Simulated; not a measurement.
**Structure relaxation of Fe2B**

These are results of DFT PBE, scalar-relativistic, plane waves, PAW, not measurements.

The start is a database structure of Fe2B, space group I-42m (No. 121).

The final relaxation ran on this input, with the default PAW datasets:

```yaml
crystal:
  lattice:
    - [3.484516353, 0.0, 0.0]
    - [0.0, 3.484516353, 0.0]
    - [0.0, 0.0, 2.4858480752]
  atoms:
    - { symbol: Fe, position: [0.0, 0.5, 0.5], spin: 2.08 }
    - { symbol: Fe, position: [0.5, 0.0, 0.5], spin: 2.08 }
    - { symbol: B, position: [0.0, 0.0, 0.0] }
basis:
  ecutwfc: 420
kpoints:
  mp_grid: { grid: [14, 14, 18] }
hamiltonian:
  xc: pbe
scf:
  occupations: { method: gaussian, width: 0.1 }
output:
  forces: true
  stress: true
  eigenvalues: true
  populations: true
magnetization:
  spin_polarized: true
relax:
  adjacent_minimum: "off"
  f_tol: 0.01
  max_steps: 80
  cell: { stress_tol: 0.05 }
```

Launched as:

```bash
dft run input.yaml --threads 1 --pin off --max-ram 2560MiB --backend cpu --events-out ev --progress --plain --runs-dir out
```

Time: 2.9 min on 1 thread of Arm Neoverse V1, with other jobs on the host, peak memory 0.66 GiB.

End of the output:

```
SCF converged after 9 iterations
Magnetization: 4.0191 μB (19.5096 up, 15.4904 down)
Absolute magnetization: 4.3642 μB (∫|ρ↑−ρ↓|, with the PAW one-centre terms)
Spin contamination: 0.0643 ħ² per cell (⟨S²⟩ above its minimum at these occupations)
Per-site moments (μB) at R_I (Å): [(1.966380, 0.884675), (1.966380, 0.884675), (-0.124187, 0.884675)]
Free energy (F): -9116.705684 eV
Harris-Foulkes:  -9116.705684 eV  (|F-HF|=1.09e-11)
Internal energy: -9116.691491 eV  (E = F + TS)
E sigma→0 (E₀):  -9116.698588 eV
Entropy (-TS):   -0.014193 eV (-4.731 meV/atom)
Fermi energy:    16.307193 eV
--- Per-component energies (eV) ---
  E_band       = -479.315591
  E_kinetic    = 751.101060
  E_local      = -4728.123087  (includes V_loc(G=0)·N_el)
  E_nonlocal   = 446.804590
  E_hartree    = 1995.932312
  E_xc         = -268.427267
  E_vxc        = -342.495353  (∫ρ·V_xc dr)
  E_paw        = -2810.090653  (= ΣΔE_a)
  E_vpaw       = -598.469067  (= ΣTr[D̂ρ^β])
  E_aug_tail   = 0.001527  (compensation charges beyond the density's cutoff)
  E_ewald      = -4503.889973
  E_smearing   = -0.014193  (= −TS)
  E_closure    = 0.000000  (closes the sum)
  Σ components = -9116.705684   (vs F -9116.705684, Δ=0.00e0)
--- Forces (eV/Å), atoms counted from 1 ---
  atom   1  Fe     0.00000000     0.00000000     0.00000000
  atom   2  Fe     0.00000000     0.00000000     0.00000000
  atom   3  B      0.00000000     0.00000000     0.00000000
  max |Σ_I F_I| component: 1.36e-29 eV/Å
--- Stress (GPa, compression-positive) ---
        0.006986       0.000000       0.000000
        0.000000       0.006986       0.000000
        0.000000       0.000000       0.025115
  P = ⅓ Tr σ = 0.0130 GPa (0.130 kbar)
  k-point 0 ↑: bands = ["-72.0401", "-71.9740", "-38.1858", "-38.1858", "-37.9596", "-37.9366", "-37.9366", "-37.9106", "4.7386", "11.0197", "12.2639", "12.3473", "13.0713", "14.2508", "14.2508", "14.9903", "14.9903", "15.1862", "15.1862", "15.2317", "16.4678", "21.9644", "22.9255", "24.9383"]
  k-point 1 ↑: bands = ["-72.0391", "-71.9732", "-38.1849", "-38.1849", "-37.9673", "-37.9359", "-37.9359", "-37.9178", "4.8070", "11.0473", "12.2783", "12.3674", "13.1546", "13.8205", "13.8205", "15.0812", "15.0812", "15.2350", "15.5481", "15.5481", "16.4695", "21.7036", "22.9579", "24.9389"]
  k-point 2 ↑: bands = ["-72.0366", "-71.9708", "-38.1823", "-38.1823", "-37.9897", "-37.9384", "-37.9340", "-37.9340", "5.0096", "11.1255", "12.3199", "12.4206", "13.2044", "13.2044", "13.3991", "14.9798", "14.9798", "15.2445", "16.3403", "16.3403", "16.4743", "21.0490", "23.0093", "24.9402"]
  k-point 359 ↓: bands = ["-69.6145", "-69.6145", "-36.0631", "-35.8912", "-35.8912", "-35.7285", "-35.7214", "-35.4058", "9.0707", "12.4757", "13.3061", "14.1960", "14.1960", "15.2056", "15.2056", "16.2598", "16.6845", "16.6845", "17.2209", "18.1377", "18.1377", "20.7298", "21.7547", "25.7995"]
--- Relaxed structure (3 steps of the walk, 3 accepted, 1 SCFs on fresh bases) ---
  F+E_penalty+E_count = -9116.70568445 eV   max|allowed force component| = 8.086e-30 eV/Å   (the final SCF, on the basis selected at the relaxed cell)
  cell:  # Å, volume = 30.3729 Å³
    - [3.490061, 0.000000, 0.000000]
    - [0.000000, 3.490061, 0.000000]
    - [0.000000, 0.000000, 2.493562]
  atoms:
    - { symbol: Fe, position: [0.000000, 0.5, 0.500000] }
    - { symbol: Fe, position: [0.5, 0.000000, 0.500000] }
    - { symbol: B, position: [0.000000, 0.000000, 0.000000] }
--- Löwdin populations: 3 sites ---
  site symbol q [e]    m [muB]
     0     Fe     15.4119     2.1052
     1     Fe     15.4119     2.1052
     2      B      3.9124    -0.1774
  spilling = 0.007535 (of n_electrons = 35.000000)
```

Absolute energies hang on the potentials; compare differences alone.

The result has space group P4/mmm (No. 123). Fe is coordinated by 4 B at 2.14 Å and 6 Fe at 2.47–2.49 Å; around B lie 8 Fe at 2.14 Å and 2 B at 2.49 Å.

Against the elements it lies at 0.06 eV/atom. Formation energies are uncorrected and refer to the elements' standard structures at the same level.

For metals, differences of a few meV/atom aren't resolved.

Symmetry constrained the relaxation, so the result can be a saddle point.